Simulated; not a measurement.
**YTe: the effect of target pressure**

The system is YTe.

```
CELL_PARAMETERS angstrom
0.00000 3.04000 3.04000
3.04000 0.00000 3.04000
3.04000 3.04000 0.00000
ATOMIC_POSITIONS crystal
Te 0.00000 0.00000 0.00000
Y 0.50000 0.50000 0.50000
```

Alike in all runs:

```yaml
Program: an electronic-structure code
Task: relaxation of cell and atoms
Functional: PBEsol
Potentials_or_basis: built-in PAW
Cutoff: "420 eV (not typed: the program's choice for these potentials)"
k_mesh: 8 × 8 × 8
Occupations: fermi-dirac, width 0.05 eV
Spin: no spin polarisation
```

Each run relaxes the cell or the atoms first.

| target pressure | relaxed volume (Å³/atom) |
| --- | --- |
| 0 GPa | 28.09 |
| 2 GPa | 27.35 |
| 5 GPa | 26.38 |
| 10 GPa | 25.09 |
| 20 GPa | ? |
| 30 GPa | 21.80 |

Q: What does the run with target pressure 20 GPa give?

A: Relaxed volume 23.18 Å³/atom.

Worked out: In Murnaghan's law V^(-B') rises as a straight line in P. The other rows fit best with B' = 3.7, V0 = 28.08 Å³/atom and B0 = 71 GPa, which gives 23.18 Å³/atom at 20 GPa, against the run's 23.18.

Caveats: the plane-wave basis is chosen anew once the cell has moved, so the energies of steps on either side of that aren't comparable; the PAW data sets come from PBE, with cores solved anew for the run's functional, which leaves a small shift of forces and pressure; the volume moved by over 15 % (some runs).

Run times: 6 timed runs behind this (PBEsol cell relaxation; inputs of 2 atoms) took 4.5 to 14 s of wall time each (median 9.9 s), on 2 threads of Arm Neoverse N1. Launch command: `dft run input.yaml --threads 2 --pin off --max-ram 5632MiB --backend cpu --events-out ev --progress --plain --runs-dir out`. The hosts were shared with other jobs. The program was a development build.
